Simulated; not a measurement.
A plane-wave DFT run (scalar-relativistic PAW potentials unless the input names others): input and command.

```yaml
crystal:
  lattice:
    - [4.0682559868, 0.0, 0.0]
    - [-2.0341279934, 3.5232130337, 0.0]
    - [0.0, 0.0, 5.5805779637]
  atoms:
    - { symbol: Sb, position: [0.3333333333, 0.6666666667, 0.25] }
    - { symbol: Sb, position: [0.6666666667, 0.3333333333, 0.75] }
    - { symbol: Pd, position: [0.0, 0.0, 0.0] }
    - { symbol: Pd, position: [0.0, 0.0, 0.5] }
basis:
  ecutwfc: 500
kpoints:
  mp_grid: { grid: [12, 12, 8] }
hamiltonian:
  xc: r2scan
scf:
  occupations: { method: gaussian, width: 0.1 }
  max_iter: 50
output:
  forces: true
  eigenvalues: true
  stress: true
relax:
  adjacent_minimum: "off"
  f_tol: 1.0e-09
  max_steps: 30
  cell: { stress_tol: 0.1, fix: [volume] }
```

```bash
dft run input.yaml --threads 1 --pin off --max-ram 2560MiB --backend cpu --events-out ev --progress --plain --runs-dir out
```

Abridged log:
```
Basis set: ecut = 500 eV, 2055 PW (Γ), exchange–correlation on 120×120×180 points (64 copies of the dense FFT grid, shifted against one another)
Bands: 40, of which v1, the nominal top of the filled ones, is band 33 counted from 1 (32 counted from 0)
Symmetry: 24 space group operations
k-points: 95 of 1152
SCF iter   1: F=—  HF=-26971.414993 eV  |F-HF|=—  |Δ(HF+E_count)|=         —  Δρ=1.06e-2  dr2=6.95e-2  dr2_τ=2.54e-2  ethr=1.77e-3  ⟨swp⟩=6.8  Hψ=15577  notcnv=0  defer=18
SCF iter   2: F=—  HF=-26971.447512 eV  |F-HF|=—  |Δ(HF+E_count)|=   3.25e-2  Δρ=5.24e-3  dr2=2.07e-2  dr2_τ=3.06e-3  ethr=1.05e-4  ⟨swp⟩=2.0  Hψ=6253  notcnv=0  defer=202
SCF iter   3: F=—  HF=-26971.444457 eV  |F-HF|=—  |Δ(HF+E_count)|=   3.06e-3  Δρ=1.46e-3  dr2=1.69e-3  dr2_τ=1.98e-4  ethr=3.13e-5  ⟨swp⟩=2.4  Hψ=6290  notcnv=0  defer=202
SCF iter   4: F=—  HF=-26971.444147 eV  |F-HF|=—  |Δ(HF+E_count)|=   3.10e-4  Δρ=1.80e-4  dr2=2.08e-5  dr2_τ=2.19e-6  ethr=2.56e-6  ⟨swp⟩=2.0  Hψ=4678  notcnv=0  defer=202
SCF iter   5: F=—  HF=-26971.444155 eV  |F-HF|=—  |Δ(HF+E_count)|=   8.41e-6  Δρ=4.11e-5  dr2=1.09e-6  dr2_τ=5.65e-8  ethr=3.15e-8  ⟨swp⟩=2.2  Hψ=5442  notcnv=0  defer=202
SCF iter   6: F=-26971.444155 eV  HF=-26971.444155 eV  |F-HF|=2.04e-8  |Δ(HF+E_count)|=   1.10e-7  Δρ=6.03e-6  dr2=2.19e-8  dr2_τ=2.29e-9  ethr=1.52e-10  ⟨swp⟩=9.8  Hψ=18653  notcnv=0
SCF 1 converged in 6 iterations: F = -26971.444155 eV  dr2 = 2.19e-8
relax step   1: F+E_penalty+E_count = -26971.44415536 eV  Δ(F+E_penalty+E_count) = +0.000e0 eV  max|allowed force component| = 7.401e-17 eV/Å  Δτ_max = 0.0000 Å  P = +3.800 GPa  Ω = 79.988 Å³  fix = [volume]  reactions: volume +3.800 GPa (6 SCF iters, dr2 threshold 1.00e-7 eV, accepted)
Initial density: handed on by an earlier stage of this run
Initial wavefunctions: pseudopotential atomic-orbital guess (no wavefunctions were taken with the density)
SCF iter   1: F=—  HF=-26971.444154 eV  |F-HF|=—  |Δ(HF+E_count)|=         —  Δρ=6.01e-6  dr2=2.26e-8  dr2_τ=2.38e-9  ethr=6.45e-8  ⟨swp⟩=3.6  Hψ=24870  notcnv=0
SCF iter   2: F=—  HF=-26971.444155 eV  |F-HF|=—  |Δ(HF+E_count)|=   1.86e-6  Δρ=3.73e-6  dr2=8.63e-9  dr2_τ=4.01e-10  ethr=3.43e-11  ⟨swp⟩=2.8  Hψ=7318  notcnv=0
SCF iter   3: F=—  HF=-26971.444155 eV  |F-HF|=—  |Δ(HF+E_count)|=   1.16e-9  Δρ=1.61e-6  dr2=1.84e-9  dr2_τ=2.89e-10  ethr=1.31e-11  ⟨swp⟩=2.1  Hψ=6917  notcnv=0
SCF iter   4: F=-26971.444155 eV  HF=-26971.444155 eV  |F-HF|=6.91e-11  |Δ(HF+E_count)|=  5.46e-11  Δρ=4.77e-7  dr2=1.37e-10  dr2_τ=3.49e-12  ethr=1.00e-12  ⟨swp⟩=4.7  Hψ=16739  notcnv=0
SCF 2 converged in 4 iterations: F = -26971.444155 eV  dr2 = 1.37e-10
SCF converged after 4 iterations
Free energy (F): -26971.444155 eV
Harris-Foulkes:  -26971.444155 eV  (|F-HF|=6.91e-11)
Internal energy: -26971.436684 eV  (E = F + TS)
E sigma→0 (E₀):  -26971.440420 eV
Entropy (-TS):   -0.007471 eV (-1.868 meV/atom)
Fermi energy:    15.481620 eV
--- Forces (eV/Å), atoms counted from 1 ---
  atom   1  Sb     0.00000000     0.00000000     0.00000000
  atom   2  Sb     0.00000000     0.00000000     0.00000000
  atom   3  Pd     0.00000000     0.00000000     0.00000000
  atom   4  Pd     0.00000000     0.00000000     0.00000000
--- Stress (GPa, compression-positive) ---
        3.821423       0.000000       0.000000
        0.000000       3.821423       0.000000
        0.000000       0.000000       3.757140
  P = ⅓ Tr σ = 3.8000 GPa (38.000 kbar)
--- Relaxed structure (1 steps of the walk, 1 accepted, 1 SCFs on fresh bases) ---
  F+E_penalty+E_count = -26971.44415537 eV   max|allowed force component| = 6.245e-17 eV/Å   (the final SCF, on the basis selected at the relaxed cell)
  cell:  # Å, volume = 79.9883 Å³
    - [4.06825598, 0.0, 0.0]
    - [-2.03412799, 3.52321303, 0.0]
    - [0.0, 0.0, 5.5805779637]
  atoms:
    - { symbol: Sb, position: [0.33333333, 0.66666666, 0.24999999] }
    - { symbol: Sb, position: [0.66666666, 0.33333333, 0.74999999] }
    - { symbol: Pd, position: [0.0, 0.0, 0.0] }
    - { symbol: Pd, position: [0.0, 0.0, 0.49999999] }
```

One setting here is needlessly strict: a force tolerance far tighter than needed, met here only because symmetry leaves no force on the atoms (relax.f_tol: 0.01 → 1e-09). It leaves the result as it was and can only cost iterations: the run converged in 10 SCF iterations over all its steps (reference: 10) with an energy at zero smearing within 0.01 meV/atom of the reference's, pressure 3.80 GPa, largest force 0.000 eV/Å, no gap on the mesh. A reference run from the same start on usual settings converged, and the end of its own relaxation has pressure 3.80 GPa, largest force 0.000 eV/Å, no gap on the mesh (its cell was held, or driven to that pressure on purpose).

The run took 91 s on 1 thread of Arm Neoverse V1 (shared host), peak memory 0.71 GiB.